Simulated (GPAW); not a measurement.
Write an ASE script for GPAW 26.7.0 that does the following.

```yaml
Task: equation of state
Functional: mBEEF
Potentials_or_basis: GPAW PAW data sets (gpaw-data 1.2.1)
Cutoff: 600 eV
Basis: pw
k_mesh: 9 × 9 × 9
Occupations: fermi-dirac, width 0.05 eV
Spin: no spin polarisation
Maxiter: 150
Eos_scales: "[0.94, 0.96, 0.98, 1.0, 1.02, 1.04, 1.06]"
```

The structure of Pb lies in POSCAR:

```
Pb
1.0
    0.0000000000      2.4750200000      2.4750200000
    2.4750200000      0.0000000000      2.4750200000
    2.4750200000      2.4750200000      0.0000000000
Pb
1
Direct
    0.0000000000      0.0000000000      0.0000000000
```

The input as run:

run.py

```python
from ase.eos import EquationOfState
from ase.io import Trajectory, read
from ase.units import GPa
from gpaw import GPAW, PW

atoms = read('POSCAR')

traj = Trajectory('eos.traj', 'w')
volumes, energies = [], []
for x in [0.94, 0.96, 0.98, 1.0, 1.02, 1.04, 1.06]:
    a = atoms.copy()
    a.set_cell(atoms.cell * x**(1 / 3), scale_atoms=True)
    calc = GPAW(mode=PW(600),
                xc='mBEEF',
                kpts={'size': (9, 9, 9), 'gamma': True},
                occupations={'name': 'fermi-dirac', 'width': 0.05},
                nbands=14,
                convergence={'density': 1e-05, 'energy': 1e-05},
                maxiter=150,
                txt=f'eos-{x:.2f}.txt')
    a.calc = calc
    energies.append(a.get_potential_energy(force_consistent=True))
    volumes.append(a.get_volume())
    p = -a.get_stress()[:3].mean() / GPa
    calc.write(f'eos-{x:.2f}.gpw')
    traj.write(a)
    print(f'{x:.2f} {volumes[-1]:10.4f} A^3 {energies[-1]:14.6f} eV {p:9.3f} GPa', flush=True)

v0, e0, B = EquationOfState(volumes, energies, eos='birchmurnaghan').fit()
print(f'V0 = {v0:.4f} A^3, E0 = {e0:.6f} eV, B0 = {B / GPa:.2f} GPa')
```

Potentials or basis: GPAW PAW data sets (gpaw-data 1.2.1), pw.

The run is started by

```console
$ OMP_NUM_THREADS=1 python run.py
```

It gave:

```yaml
Equilibrium_volume: "30.27 Å³/atom (rough: see the caveat)"
Bulk_modulus: 45 GPa (rough)
```

Caveat: the PAW data sets were made with another functional, which shifts forces and pressure a little.

It took 6.4 min on 1 thread of Intel(R) Xeon(R) Platinum 8259CL CPU @ 2.50GHz (Skylake/Cascade Lake), with other jobs on the host, peak memory 0.76 GiB.
